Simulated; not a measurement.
All cells below were computed with r2SCAN (plane-wave PAW, no spin polarisation, atoms fixed as given).

**Question.** Rank them by pressure, from most stretched to most compressed.
A.
YTl (500 eV, 9×9×9 mesh on the cell that ran, as a rule the primitive one, fermi-dirac 0.0644 eV)
```
Y Tl
1.0
     3.77905    0.00000    0.00000
     0.00000    3.77905    0.00000
     0.00000    0.00000    3.77905
Y Tl
1 1
Direct
  0.50000 0.50000 0.50000
  0.00000 0.00000 0.00000
```
B.
Lu2PCl (500 eV, 5×5×3 mesh on the cell that ran, as a rule the primitive one, cold 0.0165 eV)
```
Lu Cl P
1.0
     4.04689    0.04946   -0.02230
    -1.98061    3.60339    0.09215
    -2.04745    1.34515    7.18898
Lu Cl P
2 1 1
Cartesian
  -2.0088 3.7178 4.9957
  2.0238 1.3023 2.2149
  2.0586 3.6494 0.0784
  0.0496 2.4745 3.5928
```
C.
Sc3SnB (500 eV, 8×8×8 mesh on the cell that ran, as a rule the primitive one, cold 0.1527 eV)
```cif
data_structure
_symmetry_space_group_name_H-M 'Pm-3m'
_symmetry_Int_Tables_number 221
_cell_length_a 4.5419
_cell_length_b 4.5419
_cell_length_c 4.5419
_cell_angle_alpha 90.000
_cell_angle_beta 90.000
_cell_angle_gamma 90.000
_cell_volume 93.69
loop_
_atom_site_label
_atom_site_type_symbol
_atom_site_symmetry_multiplicity
_atom_site_Wyckoff_symbol
_atom_site_fract_x
_atom_site_fract_y
_atom_site_fract_z
_atom_site_occupancy
Sc1 Sc 3 c 0.00000 0.50000 0.50000 1
Sn1 Sn 1 a 0.00000 0.00000 0.00000 1
B1 B 1 b 0.50000 0.50000 0.50000 1
```

**Answer.** B (-8.6 GPa), A (0.2 GPa), C (6.9 GPa).

Origins: Sc3SnB, a database entry at a rescaled volume; Lu2PCl, a known structure type with other elements, at an estimated volume; YTl, a database entry at a rescaled volume. Caveats for one or more cells: wide smearing; many states at the Fermi level without spin polarisation, so a magnetic state may lie lower; the k mesh is coarse if the cell is a metal.

Timing: 3 timed runs behind this (inputs of 2 to 5 atoms) took 9.8 to 83 s of wall time each, on one thread (processor not recorded). The program was a development build.
